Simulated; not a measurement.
This input for EuZn₂Sb₂ was spoiled on purpose:

```yaml
crystal:
  lattice:
    - [4.507754069873, 2.886751410011e-11, 0.0]
    - [-2.253877034962, 3.903829538509, 0.0]
    - [0.0, 0.0, 7.5003382291]
  atoms:
    - { symbol: Eu, position: [0.0, 0.0, 0.0], spin: 7.0 }
    - { symbol: Sb, position: [0.6666666666667, 0.3333333333333, 0.7336884604] }
    - { symbol: Sb, position: [0.3333333333333, 0.6666666666667, 0.2663115396] }
    - { symbol: Zn, position: [0.6666666666667, 0.3333333333333, 0.3627695188] }
    - { symbol: Zn, position: [0.3333333333333, 0.6666666666667, 0.6372304812] }
basis:
  ecutwfc: 500
  ecutrho_ratio: 4
kpoints:
  mp_grid: { grid: [8, 8, 4] }
hamiltonian:
  xc: lda+u
scf:
  occupations: { method: gaussian, width: 0.05 }
  max_iter: 50
output:
  forces: true
  stress: true
magnetization:
  spin_polarized: true
```

Launched as:
```sh
dft run input.yaml --threads 4 --pin off --max-ram 7168MiB --backend cpu --events-out ev --progress --plain --runs-dir out
```

Q: What is wrong with it?

A: An unknown functional. Against the sound input: hamiltonian.xc: "r2scan" → "lda+u" (the cap on iterations is only a precaution).

What the program printed:

```
Error: YAML parse error: error: line 18 column 7: hamiltonian.xc: unknown variant `lda+u`, expected one of `lda`, `lda-pw`, `pw92`, `pbe`, `pbesol`, `rpbe`, `revpbe`, `blyp`, `pbe0`, `revpbe0`, `b3lyp`, `b3lyp5`, `hse06`, `wpbeh`, `hiss`, `lc_wpbe`, `cam_b3lyp`, `hf`, `r2scan`, `r2scanh`, `r2scan0`, `r2scan50`
  --> <input>:18:7
   |
```

The input was refused before any iteration. Run time: 0.02 s on 4 threads of Arm Neoverse V2, on a shared host, peak memory 0.021 GiB. The run before the change (r²SCAN, 500 eV, 8×8×4 mesh) gave:

```tsv
run	P (GPa)	gap on the mesh (eV)	cell moment (μB)	largest force component (eV/Å)
sound	0.0	metal	6.97	0.001
```

The two runs also differ in their start: the sound one had the moments 7.58, 0.00, 0.00, 0.00, 0.00 μB typed, and went on from the state of an earlier run.

The chain of runs began from a structure of the Materials Project database, expanded in volume; all values here are this work's own. Such entries can be computed or ordered models and not known phases.

Of that run: Without a U the 4f levels of Eu lie too near the Fermi level, so their share of the states there, and what hangs on it, is overstated. The run wasn't fully tested for a lower electronic state. No antiparallel order was tried.
